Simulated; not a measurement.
Runs of the program on TaRu. Symmetry: P4/mmm, No. 123, tetragonal system. Conventional cell: a = 3.053 Å, b = 3.053 Å, c = 3.389 Å, α = 90.00°, β = 90.00°, γ = 90.00°. Ta (site symmetry 4/mmm) is surrounded by 8 Ru at 2.74 Å and 4 Ta at 3.05 Å. Ru (site symmetry 4/mmm) is surrounded by 8 Ta at 2.74 Å and 4 Ru at 3.05 Å.

```tsv
task	potentials or basis	cell	cutoff (eV)	basis error allowed	gap on the mesh (eV)	pressure (GPa)
band structure	all-electron PAW datasets made for the crystal	as given	260	-	-	-5.0
single point	all-electron LAPW, scalar-relativistic	as given	274	0.001 eV/atom	none	-5.0
single point	all-electron LAPW, scalar-relativistic	atoms moved at random, drawn with an rms of 0.05 Å	287	0.001 eV/atom	none	-4.7
band structure	all-electron LAPW, inner shells corrected to Dirac's equation	as given	274	0.001 eV/atom	-	(a)
band structure	all-electron LAPW, non-relativistic	as given	272	0.001 eV/atom	-	4.8
band structure	all-electron LAPW, scalar-relativistic	as given	274	0.001 eV/atom	-	-5.0
```

Alike in all rows: level PBEsol; no spin polarisation; k mesh 9 × 9 × 8; smearing fermi-dirac 0.05 eV.

Problem. Fill in the values left out.

Solution. (a) -4.9.

Caveats: spin-orbit coupling is left out, which moves the levels of the heavy elements (some runs); relativity is left out, which matters for the heavier elements (some runs).

A k mesh can miss the band edges, and the runs leave out spin-orbit coupling on Ru, Ta.

A gap of «none» marks a metal or a gap under the smearing width.

The runs don't all hold the same shells in valence.

Wall times with 2 atoms in the input: PBEsol band structure (4 runs), 43 to 56 s each on one thread of Arm Neoverse V1; PBEsol single point (2 runs), 39 s to 5.3 min each on one thread of Arm Neoverse V2. Launch command: `dft run input.yaml --threads 1 --pin off --max-ram 3072MiB --backend cpu --events-out ev --progress --plain --runs-dir out`. The times give a sense of scale, and aren't a controlled comparison. The hosts were shared, so the times are rough. The program was a development build.
